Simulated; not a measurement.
# PtS (P4_2/mmc) in the unnamed code: settings compared

Aim: see how the results for PtS move with the level of theory and the settings. Levels: HSE06, PBE0. Tasks: band structure.

Everything below comes from runs of the unnamed code. Logs are shortened: lines on timing, memory, paths and dates and some standing lists are left out, and cuts for length are marked.

### 1 Starting point

Symmetry: P4_2/mmc, No. 131, tetragonal system. The conventional cell has a = 3.494 Å, b = 3.494 Å, c = 6.116 Å, α = 90.00°, β = 90.00°, γ = 90.00°. Around Pt (site symmetry mmm) lie 4 S at 2.32 Å. Around S (site symmetry -4m2) lie 4 Pt at 2.32 Å.

The cell comes from a database or a generator and needn't be the stable form of this composition.

### 2 Band structure, HSE06

Input file input:

```
crystal:
  lattice:
    - [3.49446173, 0.0, 0.0]
    - [0.0, 3.49446173, 0.0]
    - [0.0, 0.0, 6.11629389]
  atoms:
    - { symbol: Pt, position: [0.0, 0.5, 0.0] }
    - { symbol: Pt, position: [0.5, 0.0, 0.5] }
    - { symbol: S, position: [0.0, 0.0, 0.25] }
    - { symbol: S, position: [0.0, 0.0, 0.75] }
hamiltonian:
  xc: hse06
  pseudopotentials: { kind: paw }
kpoints:
  mp_grid: { grid: [6, 6, 4] }
  band_path:
    path:
      - [[0.0, 0.0, 0.0], [0.0, 0.5, 0.0], [0.5, 0.5, 0.0], [0.0, 0.0, 0.0], [0.0, 0.0, 0.5], [0.0, 0.5, 0.5], [0.5, 0.5, 0.5], [0.0, 0.0, 0.5]]
      - [[0.0, 0.5, 0.0], [0.0, 0.5, 0.5]]
      - [[0.5, 0.5, 0.0], [0.5, 0.5, 0.5]]
    npoints: 4
scf:
  occupations: { method: fermi_dirac, width: 0.05 }
  n_extra_bands: 10
output:
  forces: true
  stress: true
  eigenvalues: true
  fatbands: false
```

Potentials or basis: unnamed-code PAW.

The program printed:

```text
Warning: output.stress: scf.convergence.dr2_threshold = 1e-7 eV (the SCF's general default) is looser than the 4e-10 eV advised for a printed stress (1e-10 eV for each atom of the cell: 4). What an SCF threshold leaves in a stress goes as its square root, and in the free energy as the threshold itself, and one threshold admits the most on a small cell: of the crystals measured, under no hybrid functional and no lock of the moments, on runs that ended without the residual-converged pass, on stresses that held no estimate of that error, the worst erred by over 100 MPa in a component at 1e-7 eV an atom and by under 5 at 1e-10. Set scf.convergence.dr2_threshold to 4e-10 eV or tighter. The threshold is an SCF's pass mark: one that does not reach it within its budget of iterations ends unconverged, or closes short of it on a stop that the run arms, and scf.convergence.dr2_threshold's page says what that costs each kind of run
Warning: output.stress: scf.exx.energy_threshold = 1e-6 eV is looser than the 4e-8 eV advised for a stress under a hybrid functional (1e-8 eV for each atom of the cell: 4). Every SCF of the exchange loop can meet its threshold on dr2 while the loop round them stops early: no threshold on dr2 bounds what that leaves in the stress. Set scf.exx.energy_threshold to 4e-8 eV or tighter. The threshold is the loop's pass mark: a loop that does not reach it within its budget of cycles ends unconverged, and scf.exx.energy_threshold's page has the law
scf.n_extra_bands = 10 over 24 filled bands (N_el = 48.0): the run solves 34 bands
GPUs: using 1 of 1 available (devices: 1).
Engine: dft, x86_64-unknown-linux-gnu
Pseudopotentials: kind: paw
Pseudopotential: Pt, paw, valence charge 18, recommended cutoff 420 eV (normal), Pt.paw
Pseudopotential: S, paw, valence charge 6, recommended cutoff 420 eV (normal), S.paw
Functional definition: HSE06
  parameter a = 0.25
  parameter omega = 0.11/bohr
  exchange = pbe_x - a*pbe_x_sr(omega) + a*exact_x_sr(omega)
  correlation = pbe_c
device memory: the entry about to start is reckoned to put 1.0 GiB on a device that reports 77.2 GiB free (of which the cap on the GPU budget leaves the run 18.0 GiB)
GPU FFT provider: cuFFT
GPU libraries: cuBLAS 13.8.2, cuFFT 12.4.0, cuSOLVER 12.3.4
Crystal: 4 atoms, lattice volume = 74.688 Å³
Basis set: ecut = 420 eV, 1449 PW (Γ), exchange–correlation on 48×48×90 points (8 copies of the dense FFT grid, shifted against one another)
Bands: 34, of which v1, the nominal top of the filled ones, is band 24 counted from 1 (23 counted from 0)
Symmetry: 16 space group operations
Space group: P42/mmc (ITA 131), of the structure as read, at distance tolerance 4.2e-5 Å
k-points: 30 of 144
Non-local potential: Pt, projectors of the file, l = 0: 3, l = 1: 2, l = 2: 2, l = 3: 1
Non-local potential: S, projectors of the file, l = 0: 2, l = 1: 2, l = 2: 2
PAW form: soft (Blöchl's): semilocal exchange-correlation on the pseudo side does not see the compensation charge
PAW frozen core: Pt, regenerated for the run's functional, and the local potential with it (the file was generated under x = pbe(κ = 0.804, μ = 0.2195149727645171), c = pbe(β = 0.06672455060314922))
PAW frozen core: S, regenerated for the run's functional, and the local potential with it (the file was generated under x = pbe(κ = 0.804, μ = 0.2195149727645171), c = pbe(β = 0.06672455060314922))
PAW one-centre angular grid: Pt, 590 points (default); XC on 64 Gauss nodes
PAW one-centre angular grid: S, 110 points (default); XC on 64 Gauss nodes
Initial density: superposition of atomic densities (neutral atoms: chi_scale 0, normalization atom), corrected by the library's trained network
Initial wavefunctions: pseudopotential atomic-orbital guess
GPU buffer pool allocated for 25920 grid points (all kernels)
GPU transforms: local potential and band sums: pruned to the plane-wave sphere, on 24×24×45
Functional: x = pbe(κ = 0.804, μ = 0.2195149727645171), c = pbe(β = 0.06672455060314922), warm-up for x = pbe(κ = 0.804, μ = 0.2195149727645171) + 0.25 (exact − pbe) at short range (hse, ω = 0.20786987370883472 Å⁻¹), c = pbe(β = 0.06672455060314922); HSE06 as pw.x's `hse` composes it (authors' and Libxc's form: `xc: wpbeh`)
SCF iter   1: F=—  HF=-26851.892009 eV  |F-HF|=—  |Δ(HF+E_count)|=         —  Δρ=6.10e-3  dr2=2.96e-2  ethr=1.77e-3  ⟨swp⟩=10.9  Hψ=4852  notcnv=0
preconditioner: auto → none  [insulator: Δε(μ)=0.499 eV  Ē_g=11.406 eV  σ=0.050 eV  W_gap=0.98  n_scr=16 (ndim 8)  ℏωp=24.3 eV  f_vac=0.014  D(μ)=0.01/eV (n_scr^D=0)]
SCF iter   2: F=—  HF=-26851.889081 eV  |F-HF|=—  |Δ(HF+E_count)|=   2.93e-3  Δρ=3.74e-3  dr2=1.55e-2  ethr=6.16e-5  ⟨swp⟩=4.6  Hψ=3018  notcnv=0  defer=8
iter 3 solved again at ethr=1.03e-6 eV; its pass at ethr=3.24e-5 eV (dr2=4.96e-4 eV) is discarded
[... 31 lines left out ...]
Frozen-core exchange: fock
SCF iter   1: F=—  HF=-26857.850525 eV  |F-HF|=—  |Δ(HF+E_count)|=         —  Δρ=1.52e-4  dr2=6.67e-6  ethr=9.42e-7  ⟨swp⟩=3.9  Hψ=2512  notcnv=0
preconditioner: auto → none  [insulator: Δε(μ)=1.750 eV  Ē_g=13.131 eV  σ=0.050 eV  W_gap=1.00  n_scr=16 (ndim 8)  ℏωp=24.3 eV  f_vac=0.015  D(μ)=0.00/eV (n_scr^D=0)]
SCF iter   2: F=—  HF=-26857.850523 eV  |F-HF|=—  |Δ(HF+E_count)|=   1.75e-6  Δρ=3.41e-5  dr2=1.38e-6  ethr=9.95e-9  ⟨swp⟩=3.0  Hψ=2005  notcnv=0
SCF iter   3: F=—  HF=-26857.850529 eV  |F-HF|=—  |Δ(HF+E_count)|=   6.35e-6  Δρ=1.36e-5  dr2=8.08e-8  ethr=2.75e-10  ⟨swp⟩=4.6  Hψ=2773  notcnv=0
SCF iter   4: F=-26857.850529 eV  HF=-26857.850529 eV  |F-HF|=3.94e-9  |Δ(HF+E_count)|=   1.20e-7  Δρ=3.76e-6  dr2=7.15e-9  ethr=1.24e-10  ⟨swp⟩=4.0  Hψ=2144  notcnv=0  defer=2
SCF 3 converged in 4 iterations: F = -26857.850529 eV  dr2 = 7.15e-9
  Residual-converged pass: ⟨swp⟩=3.0  Hψ=2251  notcnv=0  max |occ|·‖R‖ = 2.4e-6 eV (tolerance 2.4e-6 eV)  dr2=7.01e-9  dr2_onsite=3.37e-10  max |Δocc| = 8.8e-17
hybrid outer 2: dexx = +2.962e-6 eV, tail = 8.95e-8 eV, Δε = 3.97e-3 eV (about 1.13e-4 eV left of the loop's levels)
GPU FFT provider: cuFFT
GPU libraries: cuBLAS 13.8.2, cuFFT 12.4.0, cuSOLVER 12.3.4
GPU buffer pool allocated for 25920 grid points (all kernels)
GPU transforms: local potential and band sums: pruned to the plane-wave sphere, on 24×24×45
Exchange kernel: α = 0.2500, screened, ω = 0.2079 Å⁻¹, Wigner–Seitz truncation, v(0) = 1046.2690 eV·Å³, q-mesh 6×6×4, nearest image of the exchange supercell L = 20.97 Å, pair-density grid 18×18×30, without the augmentation charges, whose exchange is taken in its separable form by FFT convolution over the k-point mesh (sized by the pseudopotential files, 24×24×45 at the most), smooth part of the exact exchange by density-matrix convolution in up to 4.17 GiB of GPU memory as planned if the GPU has room (build and FFT work areas not counted)
Frozen-core exchange: fock
SCF iter   1: F=—  HF=-26857.850526 eV  |F-HF|=—  |Δ(HF+E_count)|=         —  Δρ=9.15e-6  dr2=1.76e-8  ethr=9.33e-10  ⟨swp⟩=5.2  Hψ=2583  notcnv=0
preconditioner: auto → none  [insulator: Δε(μ)=1.751 eV  Ē_g=13.131 eV  σ=0.050 eV  W_gap=1.00  n_scr=16 (ndim 8)  ℏωp=24.3 eV  f_vac=0.015  D(μ)=0.00/eV (n_scr^D=0)]
SCF iter   2: F=-26857.850526 eV  HF=-26857.850526 eV  |F-HF|=3.64e-12  |Δ(HF+E_count)|=   6.61e-9  Δρ=4.47e-7  dr2=6.39e-9  ethr=3.46e-11  ⟨swp⟩=3.0  Hψ=1851  notcnv=0
SCF 4 converged in 2 iterations: F = -26857.850526 eV  dr2 = 6.39e-9
  Residual-converged pass: ⟨swp⟩=3.0  Hψ=2149  notcnv=0  max |occ|·‖R‖ = 2.4e-6 eV (tolerance 2.4e-6 eV)  dr2=6.40e-9  dr2_onsite=1.50e-11  max |Δocc| = 2.6e-17
hybrid outer 3: dexx = +3.269e-9 eV, tail = 1.29e-8 eV, Δε = 1.97e-4 eV (about 5.80e-5 eV left of the loop's levels), ΔF = 1.11e-16 eV/Å (tail 6.60e-4)
device memory: the entry about to start is reckoned to put 0.6 GiB on a device that reports 77.1 GiB free (of which the cap on the GPU budget leaves the run 18.0 GiB)
NSCF: frozen V_eff on 39 k-points, pencils in batches of 32, up to order 152
hybrid SCF converged: 3 outer / 13 inner (+5 warm-up), last move |dexx| = 3.27e-9 eV, tail = 1.29e-8 eV
Stability not checked: this state was not tested for a lower state beside it, because the functional holds exact exchange (a hybrid, or Hartree-Fock), whose exchange loop this test does not read (fock_operator; see scf.lower_state_search)
Free energy (F): -26857.850526 eV
Frozen-core exchange: fock
Harris-Foulkes:  -26857.850526 eV  (|F-HF|=7.28e-12)
Internal energy: -26857.850526 eV  (E = F + TS)
E sigma→0 (E₀):  -26857.850526 eV
Fermi energy:    12.324514 eV
--- Per-component energies (eV) ---
  E_band       = -682.501939
  E_kinetic    = 1494.783000
  E_local      = -4870.012634  (includes V_loc(G=0)·N_el)
  E_nonlocal   = 458.480807
  E_hartree    = 1854.178590
  E_xc         = -573.405446
  E_vxc        = -620.323905  (∫ρ·V_xc dr)
  E_exx        = -151.070232  (= α·E_x^exact, valence–valence)
  E_paw        = -20109.005812  (= ΣΔE_a)
  E_vpaw       = -551.646575  (= ΣTr[D̂ρ^β])
  E_aug_tail   = 0.000383  (compensation charges beyond the density's cutoff)
  E_ewald      = -4957.556901
  E_core_change = -4.242283  (= ΣΔE_core)
  E_smearing   = -0.000000  (= −TS)
  E_closure    = 0.000003  (closes the sum)
  Σ components = -26857.850526   (vs F -26857.850526, Δ=-3.64e-12)
--- Forces (eV/Å), atoms counted from 1 ---
  atom   1  Pt    -0.00000000     0.00000000     0.00000000
  atom   2  Pt    -0.00000000     0.00000000     0.00000000
  atom   3  S      0.00000000     0.00000000    -0.00000000
  atom   4  S      0.00000000     0.00000000     0.00000000
  max |Σ_I F_I| component: 4.85e-26 eV/Å
--- Stress (GPa, compression-positive) ---
       -0.132094       0.000000       0.000000
        0.000000      -0.132094       0.000000
        0.000000       0.000000      -2.176256
  P = ⅓ Tr σ = -0.8135 GPa (-8.135 kbar)
--- Band table (eV; the first three rows and the last of 30) ---
  k-point 0: bands = ["-90.5539", "-90.5537", "-43.8067", "-43.8067", "-43.7180", "-43.7132", "-42.9769", "-42.9769", "-5.1468", "-2.7898", "2.1098", "4.9712", "4.9712", "6.7591", "7.7517", "8.2168", "8.7859", "8.7859", "9.0157", "9.0321", "9.0321", "9.3264", "9.4265", "10.2595", "16.1338", "16.1338", "16.4197", "17.8871", "19.7803", "19.9943", "20.4176", "20.4176", "23.0384", "23.7643"]
  k-point 1: bands = ["-90.5539", "-90.5538", "-43.8068", "-43.8068", "-43.7172", "-43.7138", "-42.9768", "-42.9768", "-4.9083", "-3.3218", "2.9731", "5.0197", "5.0197", "6.2829", "7.8846", "7.9136", "7.9136", "8.1254", "9.0599", "9.2726", "9.2795", "9.7425", "10.2486", "10.2486", "15.1119", "15.1119", "17.2328", "18.2176", "19.6339", "19.7462", "21.6718", "21.6718", "23.1274", "23.7790"]
  k-point 2: bands = ["-90.5538", "-90.5538", "-43.8069", "-43.8069", "-43.7154", "-43.7154", "-42.9768", "-42.9768", "-4.2358", "-4.2358", "4.7485", "4.7485", "5.0736", "5.0736", "7.5372", "7.5372", "8.0935", "8.0935", "9.1683", "9.1683", "9.1877", "9.1877", "11.1567", "11.1567", "14.0796", "14.0796", "18.4276", "18.4276", "19.3422", "19.3422", "23.3161", "23.3161", "23.4601", "23.4601"]
  k-point 29: bands = ["-90.5535", "-90.5535", "-43.8272", "-43.8272", "-43.7115", "-43.7115", "-42.9921", "-42.9921", "-3.1834", "-3.1834", "4.7089", "4.7089", "5.4692", "5.4692", "5.5834", "5.5834", "8.2380", "8.2380", "8.7085", "8.7085", "10.3201", "10.3201", "11.1580", "11.1580", "14.4347", "14.4347", "15.8181", "15.8181", "18.9052", "18.9052", "21.5581", "21.5581", "24.7071", "24.7071"]
```

Wall time 62 s (1 × NVIDIA H100 80GB HBM3 with 2 threads of AMD EPYC 7R13 (Zen 3), shared host); peak memory 2.9 GiB.

What came out:

| Property | Result |
| --- | --- |
| Free energy | -26857.8505 eV |
| Pressure | -0.8 GPa |
| Band gap on the k mesh | 1.75 eV, direct |
| Band gap along the path | 1.65 eV, indirect (least direct gap 1.75 eV) |

Stress tensor (GPa, compression positive):
```
-0.13  0.00  0.00
 0.00 -0.13  0.00
 0.00  0.00 -2.18
```

Levels at the corners of the path, in eV from the valence-band top:
| point | band 20 | band 21 | band 22 | band 23 | band 24 | band 25 | band 26 | band 27 | band 28 | band 29 |
| --- | --- | --- | --- | --- | --- | --- | --- | --- | --- | --- |
| Γ | -2.38 | -2.38 | -2.08 | -1.98 | -1.15 | 4.72 | 4.72 | 5.01 | 6.48 | 8.37 |
| X | -2.55 | -2.43 | -1.01 | -0.51 | -0.20 | 2.42 | 3.94 | 4.18 | 6.41 | 8.80 |
| M | -2.67 | -2.67 | -2.22 | 0.00 | 0.00 | 1.75 | 2.27 | 5.79 | 7.20 | 7.27 |
| Γ | -2.38 | -2.38 | -2.08 | -1.98 | -1.15 | 4.72 | 4.72 | 5.01 | 6.48 | 8.37 |
| Z | -2.24 | -2.22 | -2.22 | -0.25 | -0.25 | 2.67 | 2.67 | 7.02 | 7.02 | 7.93 |
| R | -2.63 | -2.18 | -1.96 | -1.87 | -0.57 | 3.44 | 4.75 | 4.93 | 7.09 | 7.37 |
| A | -2.70 | -1.09 | -1.09 | -0.25 | -0.25 | 3.02 | 3.02 | 4.41 | 4.41 | 7.49 |
| Z | -2.24 | -2.22 | -2.22 | -0.25 | -0.25 | 2.67 | 2.67 | 7.02 | 7.02 | 7.93 |
| X | -2.55 | -2.43 | -1.01 | -0.51 | -0.20 | 2.42 | 3.94 | 4.18 | 6.41 | 8.80 |
| R | -2.63 | -2.18 | -1.96 | -1.87 | -0.57 | 3.44 | 4.75 | 4.93 | 7.09 | 7.37 |
| M | -2.67 | -2.67 | -2.22 | 0.00 | 0.00 | 1.75 | 2.27 | 5.79 | 7.20 | 7.27 |
| A | -2.70 | -1.09 | -1.09 | -0.25 | -0.25 | 3.02 | 3.02 | 4.41 | 4.41 | 7.49 |

Caveat: the k mesh misses the band edges, so the gap on the mesh is wider than the one along the path; spin-orbit coupling is left out, which moves the levels of the heavy elements; the PAW data sets come from PBE, with cores solved anew for the run's functional, which leaves a small shift of forces and pressure; the thresholds are loose for stress.

### 3 Band structure, PBE0

input: that of step 2 with these lines changed.

```diff
@@ -11,3 +11,3 @@
 hamiltonian:
-  xc: hse06
+  xc: pbe0
   pseudopotentials: { kind: paw }
```

Potentials or basis: unnamed-code PAW.

The program printed:

```text
Warning: output.stress: scf.convergence.dr2_threshold = 1e-7 eV (the SCF's general default) is looser than the 4e-10 eV advised for a printed stress (1e-10 eV for each atom of the cell: 4). What an SCF threshold leaves in a stress goes as its square root, and in the free energy as the threshold itself, and one threshold admits the most on a small cell: of the crystals measured, under no hybrid functional and no lock of the moments, on runs that ended without the residual-converged pass, on stresses that held no estimate of that error, the worst erred by over 100 MPa in a component at 1e-7 eV an atom and by under 5 at 1e-10. Set scf.convergence.dr2_threshold to 4e-10 eV or tighter. The threshold is an SCF's pass mark: one that does not reach it within its budget of iterations ends unconverged, or closes short of it on a stop that the run arms, and scf.convergence.dr2_threshold's page says what that costs each kind of run
Warning: output.stress: scf.exx.energy_threshold = 1e-6 eV is looser than the 4e-8 eV advised for a stress under a hybrid functional (1e-8 eV for each atom of the cell: 4). Every SCF of the exchange loop can meet its threshold on dr2 while the loop round them stops early: no threshold on dr2 bounds what that leaves in the stress. Set scf.exx.energy_threshold to 4e-8 eV or tighter. The threshold is the loop's pass mark: a loop that does not reach it within its budget of cycles ends unconverged, and scf.exx.energy_threshold's page has the law
scf.n_extra_bands = 10 over 24 filled bands (N_el = 48.0): the run solves 34 bands
GPUs: using 1 of 1 available (devices: 1).
[... 2 set-up lines as earlier in the session ...]
[... 116 lines left out ...]
  atom   3  S     -0.00000000     0.00000000     0.00000000
  atom   4  S     -0.00000000     0.00000000     0.00000000
  max |Σ_I F_I| component: 6.94e-18 eV/Å
--- Stress (GPa, compression-positive) ---
       -0.055229       0.000000       0.000000
        0.000000      -0.055229       0.000000
        0.000000       0.000000      -2.090486
  P = ⅓ Tr σ = -0.7336 GPa (-7.336 kbar)
--- Band table (eV; the first three rows and the last of 30) ---
  k-point 0: bands = ["-90.9532", "-90.9530", "-44.2154", "-44.2154", "-44.1274", "-44.1221", "-43.3831", "-43.3831", "-5.5710", "-3.2124", "1.6903", "4.5723", "4.5723", "6.3470", "7.3419", "7.8063", "8.4058", "8.4058", "8.6231", "8.6374", "8.6374", "8.9323", "9.0291", "9.9122", "16.5253", "16.5253", "16.7811", "18.2426", "20.1676", "20.3811", "20.8145", "20.8145", "23.4222", "24.1543"]
  k-point 1: bands = ["-90.9532", "-90.9531", "-44.2155", "-44.2155", "-44.1264", "-44.1227", "-43.3831", "-43.3831", "-5.3324", "-3.7449", "2.5563", "4.6208", "4.6208", "5.8745", "7.4759", "7.5184", "7.5184", "7.7106", "8.6689", "8.8738", "8.8875", "9.3814", "9.8871", "9.8871", "15.4780", "15.4780", "17.6013", "18.5795", "20.0203", "20.1335", "22.0739", "22.0739", "23.5082", "24.1648"]
  k-point 2: bands = ["-90.9531", "-90.9531", "-44.2157", "-44.2157", "-44.1245", "-44.1245", "-43.3829", "-43.3829", "-4.6595", "-4.6595", "4.3383", "4.3383", "4.6743", "4.6743", "7.1391", "7.1391", "7.6819", "7.6819", "8.7790", "8.7790", "8.7990", "8.7990", "10.8129", "10.8129", "14.4259", "14.4259", "18.8010", "18.8010", "19.7280", "19.7280", "23.7161", "23.7161", "23.8381", "23.8381"]
  k-point 29: bands = ["-90.9527", "-90.9527", "-44.2358", "-44.2358", "-44.1203", "-44.1203", "-43.3981", "-43.3981", "-3.6034", "-3.6034", "4.2966", "4.2966", "5.0542", "5.0542", "5.1899", "5.1899", "7.8320", "7.8320", "8.3133", "8.3133", "9.9633", "9.9633", "10.7937", "10.7937", "14.8132", "14.8132", "16.1527", "16.1527", "19.2981", "19.2981", "21.9339", "21.9339", "25.1131", "25.1131"]
```

bands.tsv:

```text
# k_distance	band_0	band_1	band_2	band_3	band_4	band_5	band_6	band_7	band_8	band_9	band_10	band_11	band_12	band_13	band_14	band_15	band_16	band_17	band_18	band_19	band_20	band_21	band_22	band_23	band_24	band_25	band_26	band_27	band_28	band_29	band_30	band_31	band_32	band_33
[... 59 lines left out ...]
7.679825	-103.281142	-103.281142	-56.564222	-56.564222	-56.448746	-56.448746	-55.726550	-55.726550	-15.931779	-15.931779	-8.031858	-8.031858	-7.274198	-7.274198	-7.138498	-7.138498	-4.496367	-4.496367	-4.015071	-4.015071	-2.365081	-2.365081	-1.534733	-1.534733	2.484803	2.484803	3.824264	3.824264	6.969635	6.969635	9.605492	9.605492	12.784639	12.784639
```

Run time: 62 s. Hardware: 1 × NVIDIA H100 80GB HBM3 with 2 threads of AMD EPYC 7R13 (Zen 3), shared host; peak memory 2.9 GiB.

Results:

* Free energy: -26852.6583 eV
* Pressure: -0.7 GPa
* Band gap on the k mesh: 2.48 eV, direct
* Band gap along the path: 2.33 eV, indirect (least direct gap 2.48 eV)

Stress tensor (GPa, compression positive):
```
-0.06  0.00  0.00
 0.00 -0.06  0.00
 0.00  0.00 -2.09
```

Levels at the corners of the path, in eV from the valence-band top:
| point | band 20 | band 21 | band 22 | band 23 | band 24 | band 25 | band 26 | band 27 | band 28 | band 29 |
| --- | --- | --- | --- | --- | --- | --- | --- | --- | --- | --- |
| Γ | -2.42 | -2.42 | -2.12 | -2.03 | -1.14 | 5.47 | 5.47 | 5.72 | 7.19 | 9.11 |
| X | -2.60 | -2.47 | -1.02 | -0.52 | -0.20 | 3.10 | 4.67 | 4.92 | 7.13 | 9.54 |
| M | -2.71 | -2.71 | -2.25 | 0.00 | 0.00 | 2.48 | 2.92 | 6.56 | 7.92 | 8.01 |
| Γ | -2.42 | -2.42 | -2.12 | -2.03 | -1.14 | 5.47 | 5.47 | 5.72 | 7.19 | 9.11 |
| Z | -2.28 | -2.26 | -2.26 | -0.24 | -0.24 | 3.37 | 3.37 | 7.74 | 7.74 | 8.67 |
| R | -2.68 | -2.22 | -2.01 | -1.88 | -0.58 | 4.18 | 5.50 | 5.63 | 7.84 | 8.09 |
| A | -2.74 | -1.09 | -1.09 | -0.26 | -0.26 | 3.76 | 3.76 | 5.10 | 5.10 | 8.24 |
| Z | -2.28 | -2.26 | -2.26 | -0.24 | -0.24 | 3.37 | 3.37 | 7.74 | 7.74 | 8.67 |
| X | -2.60 | -2.47 | -1.02 | -0.52 | -0.20 | 3.10 | 4.67 | 4.92 | 7.13 | 9.54 |
| R | -2.68 | -2.22 | -2.01 | -1.88 | -0.58 | 4.18 | 5.50 | 5.63 | 7.84 | 8.09 |
| M | -2.71 | -2.71 | -2.25 | 0.00 | 0.00 | 2.48 | 2.92 | 6.56 | 7.92 | 8.01 |
| A | -2.74 | -1.09 | -1.09 | -0.26 | -0.26 | 3.76 | 3.76 | 5.10 | 5.10 | 8.24 |

Caveat: the k mesh misses the band edges, so the gap on the mesh is wider than the one along the path; spin-orbit coupling is left out, which moves the levels of the heavy elements; the PAW data sets come from PBE, with cores solved anew for the run's functional, which leaves a small shift of forces and pressure; the thresholds are loose for stress.
